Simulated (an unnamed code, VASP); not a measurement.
# SrO in two plane-wave programs, part 2 of 2

Aim: how closely do two programs agree when they are given the same cell, functional and k mesh? The cell is taken from a series of runs on this material, whose earlier steps may have relaxed, scaled, displaced or heated it; both programs get it as it stands.

VASP 6.6.1 and the unnamed code.

So far: Set-up; the unnamed code: elastic constants, r2SCAN.

### Step 3. VASP: elastic constants, r2SCAN

Level of this step: r2SCAN; plane waves and PAW (Sr_sv, O) (VASP).

The same cell, functional, mesh and smearing now go to VASP, with its own data sets.

Lines of VASP's logs that name or quote its potential files are left out.

Input file INCAR:

```
SYSTEM = SrO
PREC = Accurate
ENCUT = 660
EDIFF = 1E-08
NELM = 120
ISMEAR = 0
SIGMA = 0.02
LREAL = .FALSE.
ALGO = Normal
METAGGA = R2SCAN
LASPH = .TRUE.
NBANDS = 14
LORBIT = 11
LWAVE = .FALSE.
LCHARG = .FALSE.
ISIF = 3
IBRION = 6
NFREE = 2
POTIM = 0.015
NSW = 1
GGA_COMPAT = .FALSE.
EFERMI = MIDGAP
LMIXTAU = .TRUE.
```

Input file POSCAR:

```
SrO
1.0
    0.0000000000      2.5799239851      2.5799239851
    2.5799239851      0.0000000000      2.5799239851
    2.5799239851      2.5799239851      0.0000000000
Sr O
1 1
Direct
    0.0000000000      0.0000000000      0.0000000000
    0.5000000000      0.5000000000      0.5000000000
```

Input file KPOINTS:

```
Automatic mesh
0
Gamma
6 6 6
0 0 0
```

The projector-augmented-wave data sets are Sr_sv and O (PBE family, release 64).

Launch:

```bash
mpirun -np 1 vasp_std
```

Numbers of over 12 decimals in the logs are rounded to 6 here.

Log:

```text
[banner, memory and clock lines left out]
running    1 mpi-ranks, on    1 nodes
 distrk:  each k-point on    1 cores,    1 groups
 distr:  one band on    1 cores,    1 groups

 POSCAR found type information on POSCAR SrO
 POSCAR found :  2 types and       2 ions
|                                                                             |
|               ----> ADVICE to this user running VASP <----                  |
|                                                                             |
|     You enforced a specific xc type in the INCAR file but a different       |
|     [... a line on the potential file left out ...]
|     I HOPE YOU KNOW WHAT YOU ARE DOING!                                     |
|                                                                             |

 LDA part: xc-table for (None), standard interpolation
 POSCAR, INCAR and KPOINTS ok, starting setup
 FFT: planning ... GRIDC
 FFT: planning ... GRID_SOFT
 FFT: planning ... GRID
 WAVECAR not read
 entering main loop
       N       E                     dE             d eps       ncg     rms          rms(c)
DAV:   1     0.699012172406E+02    0.69901E+02   -0.10206E+04   448   0.139E+03
DAV:   2    -0.300995321500E+02   -0.10000E+03   -0.89015E+02   582   0.267E+02
DAV:   3    -0.345904457780E+02   -0.44909E+01   -0.44502E+01   626   0.514E+01
DAV:   4    -0.347224072700E+02   -0.13196E+00   -0.13193E+00   504   0.781E+00
DAV:   5    -0.347248675504E+02   -0.24603E-02   -0.24602E-02   596   0.922E-01    0.157E+01
DAV:   6    -0.268985589468E+02    0.78263E+01   -0.52781E+00   568   0.182E+01    0.148E+01
DAV:   7    -0.268531313975E+02    0.45428E-01   -0.36676E-01   498   0.649E+00    0.852E+00
DAV:   8    -0.280808755628E+02   -0.12277E+01   -0.46119E-01   466   0.815E+00    0.114E+00
DAV:   9    -0.267968960895E+02    0.12840E+01   -0.31738E-01   466   0.683E+00    0.344E-01
DAV:  10    -0.270591529973E+02   -0.26226E+00   -0.12114E-01   448   0.390E+00    0.200E-01
DAV:  11    -0.270560874605E+02    0.30655E-02   -0.23980E-03   560   0.633E-01    0.120E-01
DAV:  12    -0.270577291361E+02   -0.16417E-02   -0.75328E-04   466   0.337E-01    0.936E-02
DAV:  13    -0.270592862541E+02   -0.15571E-02   -0.14619E-03   448   0.487E-01    0.520E-02
DAV:  14    -0.270593465447E+02   -0.60291E-04   -0.35047E-05   558   0.637E-02    0.446E-02
[...]
DAV:  20    -0.270599049089E+02   -0.60697E-06   -0.23579E-07   478   0.590E-03    0.926E-03
DAV:  21    -0.270599048147E+02    0.94250E-07   -0.15395E-07   448   0.349E-03    0.607E-03
DAV:  22    -0.270599051041E+02   -0.28944E-06   -0.45681E-08   508   0.245E-03    0.221E-03
DAV:  23    -0.270599050177E+02    0.86462E-07   -0.20495E-08   472   0.158E-03    0.588E-04
DAV:  24    -0.270599050939E+02   -0.76267E-07   -0.65130E-09   320   0.102E-03    0.205E-04
DAV:  25    -0.270599049895E+02    0.10444E-06   -0.12666E-09   224   0.338E-04    0.481E-05
DAV:  26    -0.270599050241E+02   -0.34582E-07   -0.55011E-10   224   0.216E-04    0.402E-05
DAV:  27    -0.270599050198E+02    0.42389E-08   -0.20312E-10   224   0.810E-05
   1 F= -.27059905E+02 E0= -.27059905E+02  d E =0.000000E+00
[...]
12 F= -.27058568E+02 E0= -.27058568E+02  d E =0.000000E+00
[...]
13 F= -.27058568E+02 E0= -.27058568E+02  d E =0.000000E+00
[...]
14 F= -.27059642E+02 E0= -.27059642E+02  d E =0.000000E+00
[...]
15 F= -.27059642E+02 E0= -.27059642E+02  d E =0.000000E+00
[...]
16 F= -.27059641E+02 E0= -.27059641E+02  d E =0.000000E+00
 Finite differences progress:
  Degree of freedom:   8/  8
  Displacement:        1/  2
  Total:              15/ 16
 bond charge predicted
       N       E                     dE             d eps       ncg     rms          rms(c)
DAV:   1    -0.270653252348E+02   -0.56844E-02   -0.42041E+00   840   0.137E+01    0.336E-01
DAV:   2    -0.270613291357E+02    0.39961E-02   -0.33796E-02  1032   0.167E+00    0.264E-01
DAV:   3    -0.270577012073E+02    0.36279E-02   -0.35632E-03   864   0.861E-01    0.991E-02
DAV:   4    -0.270567478691E+02    0.95334E-03   -0.59557E-03   840   0.100E+00    0.605E-02
DAV:   5    -0.270596001099E+02   -0.28522E-02   -0.12554E-03   840   0.469E-01    0.251E-02
DAV:   6    -0.270594671111E+02    0.13300E-03   -0.42016E-05   984   0.795E-02    0.133E-02
DAV:   7    -0.270595584443E+02   -0.91333E-04   -0.23402E-05   884   0.590E-02    0.841E-03
DAV:   8    -0.270596307285E+02   -0.72284E-04   -0.27289E-05   846   0.674E-02    0.401E-03
DAV:   9    -0.270596330774E+02   -0.23489E-05   -0.97338E-07  1008   0.103E-02    0.341E-03
DAV:  10    -0.270596399740E+02   -0.68966E-05   -0.21489E-06   846   0.192E-02    0.506E-04
DAV:  11    -0.270596408604E+02   -0.88639E-06   -0.21653E-07   890   0.645E-03    0.858E-04
DAV:  12    -0.270596407558E+02    0.10461E-06   -0.48505E-08   852   0.294E-03    0.378E-04
DAV:  13    -0.270596408354E+02   -0.79604E-07   -0.46663E-09   702   0.856E-04    0.151E-04
DAV:  14    -0.270596407966E+02    0.38792E-07   -0.15166E-09   474   0.488E-04    0.350E-05
DAV:  15    -0.270596408143E+02   -0.17694E-07   -0.64520E-10   444   0.260E-04    0.218E-05
DAV:  16    -0.270596408110E+02    0.32833E-08   -0.16194E-10   438   0.106E-04
  17 F= -.27059641E+02 E0= -.27059641E+02  d E =0.000000E+00
 Finite differences progress:
  Degree of freedom:   8/  8
  Displacement:        2/  2
  Total:              16/ 16
```

Parts of OUTCAR (step 3):

```text
ion  position               nearest neighbor table
   1  0.000  0.000  0.000-   2 2.58   2 2.58   2 2.58   2 2.58   2 2.58   2 2.58
   2  0.500  0.500  0.500-   1 2.58   1 2.58   1 2.58   1 2.58   1 2.58   1 2.58

  LATTYP: Found a face centered cubic cell.
 ALAT       =     5.1598479702

 Subroutine GETGRP returns: Found 48 space group operations
 (whereof 48 operations were pure point group operations)

The static configuration has the point symmetry O_h .

 Found     16 irreducible k-points:

   k-points           NKPTS =     16   k-points in BZ     NKDIM =     16   number of bands    NBANDS=     14

   dimension x,y,z NGX =    32 NGY =   32 NGZ =   32
   dimension x,y,z NGXF=    64 NGYF=   64 NGZF=   64

   ENCUT  =  660.0 eV  48.51 Ry    6.96 a.u.   7.64  7.64  7.64*2*pi/ulx,y,z

   NELECT =      16.0000    total number of electrons

 k-points in reciprocal lattice and weights: Automatic mesh
   0.00000000  0.00000000  0.00000000       0.005
   0.16666667  0.00000000  0.00000000       0.037
   0.33333333  0.00000000  0.00000000       0.037
   0.50000000  0.00000000  0.00000000       0.019
   0.16666667  0.16666667  0.00000000       0.028
   0.33333333  0.16666667  0.00000000       0.111
   0.50000000  0.16666667  0.00000000       0.111
  -0.33333333  0.16666667  0.00000000       0.111
  -0.16666667  0.16666667  0.00000000       0.056
[...]
-0.33333333  0.33333333  0.16666667       0.111
  -0.33333333  0.50000000  0.16666667       0.056

 average (electrostatic) potential at core
       1 -41.1266       2 -74.3978

 E-fermi :   3.1664

 k-point     1 :       0.0000    0.0000    0.0000
  band No.  band energies     occupation
    ...
      4     -13.2500      2.00000
      5     -13.2496      2.00000
      6       1.2907      2.00000
      7       1.2907      2.00000
      8       1.2908      2.00000
      9       5.8753      0.00000
     10       8.0475      0.00000
     11       8.0484      0.00000
     12       8.0484      0.00000
     13      10.3450      0.00000
    ...

 k-point     2 :       0.1667    0.0000    0.0000
  band No.  band energies     occupation
    ...
      4     -13.2691      2.00000
      5     -12.8755      2.00000
      6       0.6105      2.00000
      7       0.9743      2.00000
      8       0.9748      2.00000
      9       7.0044      0.00000
     10       7.8308      0.00000
     11       8.5864      0.00000
     12       8.5866      0.00000
     13      11.0418      0.00000
    ...

 k-point     3 :       0.3333    0.0000    0.0000
  band No.  band energies     occupation
    ...
      4     -13.3065      2.00000
      5     -12.4105      2.00000
      6      -0.3907      2.00000
      7       0.4258      2.00000
      8       0.4261      2.00000
      9       7.9930      0.00000
     10       9.1503      0.00000
     11       9.8923      0.00000
     12       9.8924      0.00000
     13      12.6114      0.00000
    ...

  Total        0.0926199      0.0869559      0.0869559     -0.0000000      0.0000000      0.0000000
  in kB        4.3207993      4.0565699      4.0565699     -0.0000000      0.0000000      0.0000000
  external PRESSURE =       4.1446464 kB  Pullay stress =       0.0000000 kB

  energy-cutoff  :      660.00
  volume of cell :       34.34
      direct lattice vectors                 reciprocal lattice vectors
     0.000000000  2.579923985  2.579923985    -0.193804160  0.193804160  0.193804160
     2.579923985  0.000000000  2.579923985     0.193804160 -0.193804160  0.193804160
     2.579923985  2.579923985  0.000000000     0.193804160  0.193804160 -0.193804160

 POSITION                                       TOTAL-FORCE (eV/Angst)
 -----------------------------------------------------------------------------------
      0.00000      0.00000      0.00000        -0.036045      0.000000      0.000000
      2.56492      2.57992      2.57992         0.036045      0.000000      0.000000
 -----------------------------------------------------------------------------------
    total drift:                               -0.001226     -0.000000     -0.000000

  FREE ENERGIE OF THE ION-ELECTRON SYSTEM (eV)
  ---------------------------------------------------
  free  energy   TOTEN  =       -27.0596408110 eV

  energy  without entropy=      -27.0596408110  energy(sigma->0) =      -27.05964081

  SYMMETRIZED ELASTIC MODULI (kBar)
 Direction    XX          YY          ZZ          XY          YZ          ZX
 --------------------------------------------------------------------------------
 XX        1905.5582    483.7201    483.7201      0.0000      0.0000     -0.0000
 YY         483.7201   1905.5582    483.7201     -0.0000      0.0000     -0.0000
 ZZ         483.7201    483.7201   1905.5582      0.0000     -0.0000     -0.0000
 XY           0.0000     -0.0000      0.0000    556.3670      0.0000      0.0000
 YZ           0.0000      0.0000     -0.0000      0.0000    556.3670      0.0000
 ZX          -0.0000     -0.0000     -0.0000      0.0000      0.0000    556.3670
 --------------------------------------------------------------------------------

 Eigenvectors and eigenvalues of the dynamical matrix
 ----------------------------------------------------

   1 f  =    6.585397 THz    41.377272 2PiTHz  219.665210 cm-1    27.235003 meV
             X         Y         Z           dx          dy          dz
      0.000000  0.000000  0.000000     0.000000    0.392572    0.000000
      2.579924  2.579924  2.579924     0.000000   -0.919721    0.000000

   2 f  =    6.585397 THz    41.377272 2PiTHz  219.665210 cm-1    27.235003 meV
             X         Y         Z           dx          dy          dz
      0.000000  0.000000  0.000000    -0.392572    0.000000    0.000000
      2.579924  2.579924  2.579924     0.919721    0.000000    0.000000

   3 f  =    6.585397 THz    41.377272 2PiTHz  219.665210 cm-1    27.235003 meV
             X         Y         Z           dx          dy          dz
      0.000000  0.000000  0.000000     0.000000    0.000000   -0.392572
      2.579924  2.579924  2.579924     0.000000    0.000000    0.919721

   4 f/i=    0.002714 THz     0.017055 2PiTHz    0.090541 cm-1     0.011226 meV
             X         Y         Z           dx          dy          dz
      0.000000  0.000000  0.000000     0.919721    0.000000    0.000000
      2.579924  2.579924  2.579924     0.392572    0.000000    0.000000

   5 f/i=    0.002714 THz     0.017055 2PiTHz    0.090541 cm-1     0.011226 meV
             X         Y         Z           dx          dy          dz
      0.000000  0.000000  0.000000     0.000000   -0.919721    0.000000
      2.579924  2.579924  2.579924     0.000000   -0.392572    0.000000

   6 f/i=    0.002714 THz     0.017055 2PiTHz    0.090541 cm-1     0.011226 meV
             X         Y         Z           dx          dy          dz
      0.000000  0.000000  0.000000     0.000000    0.000000    0.919721
      2.579924  2.579924  2.579924     0.000000    0.000000    0.392572

 ELASTIC MODULI CONTR FROM IONIC RELAXATION (kBar)
 Direction    XX          YY          ZZ          XY          YZ          ZX
 --------------------------------------------------------------------------------
 XX           0.0000      0.0000      0.0000      0.0000      0.0000      0.0000
 YY           0.0000      0.0000      0.0000      0.0000      0.0000      0.0000
 ZZ           0.0000      0.0000      0.0000      0.0000      0.0000      0.0000
 XY           0.0000      0.0000      0.0000      0.0000      0.0000      0.0000
 YZ           0.0000      0.0000      0.0000      0.0000      0.0000      0.0000
 ZX           0.0000      0.0000      0.0000      0.0000      0.0000      0.0000
 --------------------------------------------------------------------------------

 TOTAL ELASTIC MODULI (kBar)
 Direction    XX          YY          ZZ          XY          YZ          ZX
 --------------------------------------------------------------------------------
 XX        1905.5582    483.7201    483.7201      0.0000      0.0000     -0.0000
 YY         483.7201   1905.5582    483.7201     -0.0000      0.0000     -0.0000
 ZZ         483.7201    483.7201   1905.5582      0.0000     -0.0000     -0.0000
 XY           0.0000     -0.0000      0.0000    556.3670      0.0000      0.0000
 YZ           0.0000      0.0000     -0.0000      0.0000    556.3670      0.0000
 ZX          -0.0000     -0.0000     -0.0000      0.0000      0.0000    556.3670
 --------------------------------------------------------------------------------

 total charge
# of ion       s       p       d       tot
------------------------------------------
    1        2.014   5.902   0.236   8.152
    2        1.550   3.450   0.000   5.000
--------------------------------------------------
tot          3.565   9.351   0.236  13.152

[... 3 further parts left out ...]
```

CONTCAR:

```
SrO
   1.00000000000000
     0.0000000000000000    2.5799239851000002    2.5799239851000002
     2.5799239851000002    0.0000000000000000    2.5799239851000002
     2.5799239851000002    2.5799239851000002    0.0000000000000000
  Sr              O
     1     1
Direct
     0.0000000000000000    0.0000000000000000    0.0000000000000000
     0.5029070623953711    0.4970929376046290    0.4970929376046289
```

Levels, forces or a CONTCAR printed for this step are those of its last displaced cell, not of the structure at rest.

### Step 4. Differences

Known differences besides the potentials themselves: VASP keeps PBE cores, the unnamed code makes them for the functional; the cutoff is 500 eV in the unnamed code and 660 eV in VASP; VASP takes each elastic constant from one size of strain, the unnamed code from those that its log lists. Total energies have different zeros and are not compared.

The two programs side by side:

```tsv
quantity	unnamed code	VASP	difference
C11 (GPa)	183.2	190.6	-3.88 %
C22 (GPa)	183.2	190.6	-3.88 %
C33 (GPa)	183.2	190.6	-3.88 %
C12 (GPa)	48.8	48.4	+0.97 %
C13 (GPa)	48.8	48.4	+0.97 %
C23 (GPa)	48.8	48.4	+0.97 %
C44 (GPa)	55.4	55.6	-0.45 %
C55 (GPa)	55.4	55.6	-0.45 %
C66 (GPa)	55.4	55.6	-0.45 %
```

### Step 5. Results

| Property | Result |
| --- | --- |
| difference in C11 (elastic constants, r2SCAN) | -3.9 % |

What this shows: The difference in C11 is -3.9 % (elastic constants, r2SCAN), within the 5 % picked in this series as the mark of a large difference. Such differences can come from data sets, numerical settings and the points named under the comparisons, not from the functional's error against experiment.

[Lines on the potential files, build, host, timing and source positions are cut from VASP's logs without a mark.]

[Logs are printed without paths, hosts, clocks, repeated set-up lines and the standing remarks that a program may print on its own settings, such as how far it seeks lower states.]

[Hosts, paths, dates, database ids (printed as entryN), source tags and the programs' standing remarks are cut or masked in the printed files.]

[VASP runs that did not converge can be left out without a line of their own.]
